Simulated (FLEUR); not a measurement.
The system is AgI.

```
CELL_PARAMETERS angstrom
0.00000 3.08450 3.08450
3.08450 0.00000 3.08450
3.08450 3.08450 0.00000
ATOMIC_POSITIONS crystal
I 0.50000 0.50000 0.50000
Ag 0.00000 0.00000 0.00000
```

Measurements of this composition are mostly on another form, of space group No. 229.

```yaml
Program: FLEUR MaX-R8.1 (later development tree)
Task: single point
Functional: PBE
Potentials_or_basis: all-electron
Basis: FLAPW
Kmax: 3.8 1/bohr
k_mesh: 8 × 8 × 8
Occupations: fermi-dirac, width 0.05 eV
Spin: no spin polarisation
Gmax: 11.8 1/bohr
Muffin-tin_radii: I 2.48, Ag 2.66 bohr
lmax: I 10, Ag 11
Local_orbitals_a_species: I 6, Ag 5
Max_iterations: 60
Mixing_factor: 0.05
Mixer: Anderson
Mixer_history: 15
Density_convergence: 1e-05 me/bohr^3
```

On this cell: largest force zero by symmetry; band gap on the k mesh 0.73 eV, indirect (least direct gap 2.26 eV).

The same run follows on a disturbed copy (atoms moved at random, drawn with an rms of 0.05 Å):

```
I Ag
1.0
     0.00000    3.08450    3.08450
     3.08450    0.00000    3.08450
     3.08450    3.08450    0.00000
I Ag
1 1
Direct
  0.49025 0.50137 0.50431
  0.01585 0.99614 0.99429
```

Question: What does the disturbed cell give?

Answer: The energy moves by +1.0 meV/atom; largest force 0.044 eV/Å; band gap on the k mesh 0.74 eV, indirect (least direct gap 2.24 eV).

Forces on the atoms (eV/Å):
```
I   -0.022  0.023  0.031
Ag   0.022 -0.023 -0.030
```

Caveats: spin-orbit coupling is left out, which moves the levels of the heavy elements.

A k mesh can miss the band edges.

Cost: of two timed runs behind this (PBE single point; inputs of 2 atoms), the shorter took 68 s of wall time and the longer 30 min, on one thread of Arm Neoverse V1. Launch command: `inpgen -f crystal.txt -profile fastHighL; fleur_MPI`. The hosts were shared with other jobs, which can slow a run.
